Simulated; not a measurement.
**TaRu: equation of state with PBEsol**

The system is TaRu.

```
CELL_PARAMETERS angstrom
3.05300 0.00000 0.00000
0.00000 3.05300 0.00000
0.00000 0.00000 3.38900
ATOMIC_POSITIONS crystal
Ta 0.50000 0.50000 0.50000
Ru 0.00000 0.00000 0.00000
```

```json
{"Program": "unnamed code", "Task": "equation of state", "Functional": "PBEsol", "Potentials or basis": "all-electron LAPW, scalar-relativistic", "Basis error allowed": "0.0005 eV/atom", "k mesh": "9 × 9 × 8", "Occupations": "fermi-dirac, width 0.05 eV", "Spin": "no spin polarisation"}
```

* Equilibrium volume: 15.50 Å³/atom
* Bulk modulus at fixed shape and positions: 272 GPa
* Pressure derivative of the bulk modulus: 4.3

Energy against volume, from the lowest point:
```tsv
volume (Å³/atom)	energy (meV/atom)
14.846	25.00
15.162	6.36
15.478	0.00
15.794	4.66
16.110	19.23
16.426	42.70
16.742	74.15
```

All runs of the series together: 5.4 min on 1 thread of Arm Neoverse V2, with other jobs on the host.

Caveat: the cell was scaled at fixed shape and fractional positions, which overstates the stiffness of a crystal with free parameters, most of all of layers and chains. The run has no spin-orbit coupling, so splittings on Ta are missing.
